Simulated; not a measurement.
Input, command and steps of a relaxation.

```yaml
crystal:
  lattice:
    - [4.8395564724, 0.0, 0.0230359413]
    - [0.0, 3.4608156626, 0.0]
    - [-1.0689588628, 0.0, 8.288953686]
  atoms:
    - { symbol: Zr, position: [0.284039409, 0.75, 0.6610762015] }
    - { symbol: Zr, position: [0.715960591, 0.25, 0.3389237985] }
    - { symbol: S, position: [0.8780178161, 0.75, 0.1530556957] }
    - { symbol: S, position: [0.1219821839, 0.25, 0.8469443043] }
    - { symbol: S, position: [0.2371707561, 0.25, 0.4418290943] }
    - { symbol: S, position: [0.7628292439, 0.75, 0.5581709057] }
    - { symbol: S, position: [0.5384992062, 0.25, 0.8370301007] }
    - { symbol: S, position: [0.4615007938, 0.75, 0.1629698993] }
basis:
  ecutwfc: 420
kpoints:
  mp_grid: { grid: [6, 8, 4] }
hamiltonian:
  xc: pbesol
scf:
  occupations: { method: gaussian, width: 0.02 }
output:
  forces: true
  stress: true
  eigenvalues: true
  write_density: true
  write_potential: true
  elf: true
  volumetric_format: npy
relax:
  adjacent_minimum: "off"
  f_tol: 0.008
  max_steps: 50
  cell: { stress_tol: 0.08, p_target: 12.0 }
```

```bash
dft run input.yaml --threads 2 --pin off --max-ram 5120MiB --backend cpu --events-out ev --progress --plain --runs-dir out
```

All numbers below come from DFT PBEsol, scalar-relativistic, plane waves, PAW.

Of 8 frames 7 are shown, positions in Å and forces in eV/Å; the SCF threshold varies from step to step. Steps run on the plane waves of an earlier cell, with a Pulay correction in the pressure. The basis is chosen afresh for the last frame, the zero of the energies, and at times for earlier ones too; energy and pressure step there, also at an unchanged geometry. The relaxation lowers the enthalpy F + PV at the target pressure, so the free energy itself can rise. The mark taken_back stands on steps that the optimiser undid.

```xyz
8
Lattice="4.8396 0.0000 0.0230 0.0000 3.4608 0.0000 -1.0690 0.0000 8.2890" Properties=species:S:1:pos:R:3:forces:R:3 pbc="T T T" step=1 free_energy_over_end_meV_per_atom=6.20 pressure_GPa=15.58
Zr    0.6680    2.5956    5.4862   -0.0444    0.0000   -0.0804
Zr    3.1026    0.8652    2.8258    0.0444    0.0000    0.0804
S     4.0856    2.5956    1.2889    1.0937    0.0000   -0.6388
S    -0.3150    0.8652    7.0231   -1.0937    0.0000    0.6388
S     0.6755    0.8652    3.6678    0.0056    0.0000   -0.4974
S     3.0951    2.5956    4.6442   -0.0056    0.0000    0.4974
S     1.7113    0.8652    6.9505    1.1381    0.0000    0.5697
S     2.0593    2.5956    1.3615   -1.1381    0.0000   -0.5697
8
Lattice="4.8465 0.0000 0.0257 0.0000 3.4412 0.0000 -1.0649 0.0000 8.0629" Properties=species:S:1:pos:R:3:forces:R:3 pbc="T T T" step=2 free_energy_over_end_meV_per_atom=47.47 pressure_GPa=12.81 taken_back
Zr    0.6707    2.5809    5.4162    0.0018    0.0000   -0.0671
Zr    3.1109    0.8603    2.6724   -0.0018    0.0000    0.0671
S     4.1101    2.5809    1.0679    0.0826    0.0000    0.5440
S    -0.3285    0.8603    7.0207   -0.0826    0.0000   -0.5440
S     0.6799    0.8603    3.5219    0.0084    0.0000    0.1017
S     3.1017    2.5809    4.5667   -0.0084    0.0000   -0.1017
S     1.7439    0.8603    6.9389    0.0835    0.0000   -1.0168
S     2.0377    2.5809    1.1497   -0.0835    0.0000    1.0168
8
Lattice="4.8446 0.0000 0.0272 0.0000 3.4550 0.0000 -1.0626 0.0000 8.2206" Properties=species:S:1:pos:R:3:forces:R:3 pbc="T T T" step=3 free_energy_over_end_meV_per_atom=-1.13 pressure_GPa=12.88
Zr    0.6715    2.5913    5.4759   -0.0188    0.0000   -0.0128
Zr    3.1105    0.8638    2.7719    0.0188    0.0000    0.0128
S     4.1034    2.5913    1.1958    0.4561    0.0000   -0.0942
S    -0.3214    0.8638    7.0520   -0.4561    0.0000    0.0942
S     0.6802    0.8638    3.6134    0.0053    0.0000   -0.0962
S     3.1017    2.5913    4.6345   -0.0053    0.0000    0.0962
S     1.7336    0.8638    6.9720    0.4831    0.0000   -0.0747
S     2.0484    2.5913    1.2759   -0.4831    0.0000    0.0747
8
Lattice="4.8015 0.0000 0.0200 0.0000 3.4875 0.0000 -1.0653 0.0000 8.1953" Properties=species:S:1:pos:R:3:forces:R:3 pbc="T T T" step=4 free_energy_over_end_meV_per_atom=-0.09 pressure_GPa=11.93
Zr    0.6580    2.6156    5.4746    0.0453    0.0000    0.0147
Zr    3.0782    0.8719    2.7407   -0.0453    0.0000   -0.0147
S     4.0779    2.6156    1.1761   -0.0699    0.0000   -0.0699
S    -0.3417    0.8719    7.0392    0.0699    0.0000    0.0699
S     0.6686    0.8719    3.6164    0.0086    0.0000   -0.0663
S     3.0676    2.6156    4.5989   -0.0086    0.0000    0.0663
S     1.7556    0.8719    6.9353   -0.0794    0.0000   -0.0793
S     1.9805    2.6156    1.2800    0.0794    0.0000    0.0793
8
Lattice="4.8313 0.0000 -0.0136 0.0000 3.4814 0.0000 -1.1293 0.0000 8.1662" Properties=species:S:1:pos:R:3:forces:R:3 pbc="T T T" step=5 free_energy_over_end_meV_per_atom=0.11 pressure_GPa=11.87 taken_back
Zr    0.6352    2.6110    5.4420   -0.0044    0.0000   -0.0015
Zr    3.0668    0.8703    2.7106    0.0044    0.0000    0.0015
S     4.0228    2.6110    1.0965    0.0160    0.0000    0.0635
S    -0.3208    0.8703    7.0561   -0.0160    0.0000   -0.0635
S     0.6404    0.8703    3.5804    0.0523    0.0000   -0.0087
S     3.0616    2.6110    4.5722   -0.0523    0.0000    0.0087
S     1.7653    0.8703    6.8545    0.0125    0.0000    0.0691
S     1.9367    2.6110    1.2980   -0.0125    0.0000   -0.0691
8
Lattice="4.8219 0.0000 0.0222 0.0000 3.4804 0.0000 -1.0659 0.0000 8.1730" Properties=species:S:1:pos:R:3:forces:R:3 pbc="T T T" step=6 free_energy_over_end_meV_per_atom=-0.32 pressure_GPa=11.96
Zr    0.6623    2.6103    5.4563    0.0026    0.0000    0.0105
Zr    3.0937    0.8701    2.7389   -0.0026    0.0000   -0.0105
S     4.0700    2.6103    1.1472   -0.0087    0.0000   -0.0020
S    -0.3140    0.8701    7.0480    0.0087    0.0000    0.0020
S     0.6729    0.8701    3.5928   -0.0025    0.0000    0.0156
S     3.0831    2.6103    4.6024    0.0025    0.0000   -0.0156
S     1.7748    0.8701    6.8961   -0.0111    0.0000    0.0000
S     1.9812    2.6103    1.2992    0.0111    0.0000    0.0000
8
Lattice="4.8213 0.0000 0.0205 0.0000 3.4801 0.0000 -1.0688 0.0000 8.1733" Properties=species:S:1:pos:R:3:forces:R:3 pbc="T T T" step=8 free_energy_over_end_meV_per_atom=0.00 pressure_GPa=12.01
Zr    0.6610    2.6101    5.4572    0.0002    0.0000   -0.0009
Zr    3.0916    0.8700    2.7366   -0.0002    0.0000    0.0009
S     4.0673    2.6101    1.1446    0.0007    0.0000   -0.0006
S    -0.3148    0.8700    7.0492   -0.0007    0.0000    0.0006
S     0.6712    0.8700    3.5943    0.0006    0.0000   -0.0032
S     3.0814    2.6101    4.5995   -0.0006    0.0000    0.0032
S     1.7734    0.8700    6.8959    0.0016    0.0000    0.0003
S     1.9792    2.6101    1.2979   -0.0016    0.0000   -0.0003
```

The run took 110 s on 2 threads of Arm Neoverse V1, on a shared host, peak memory 0.6 GiB.

The cell holds layers, and where no dispersion correction was added their binding is poorly described.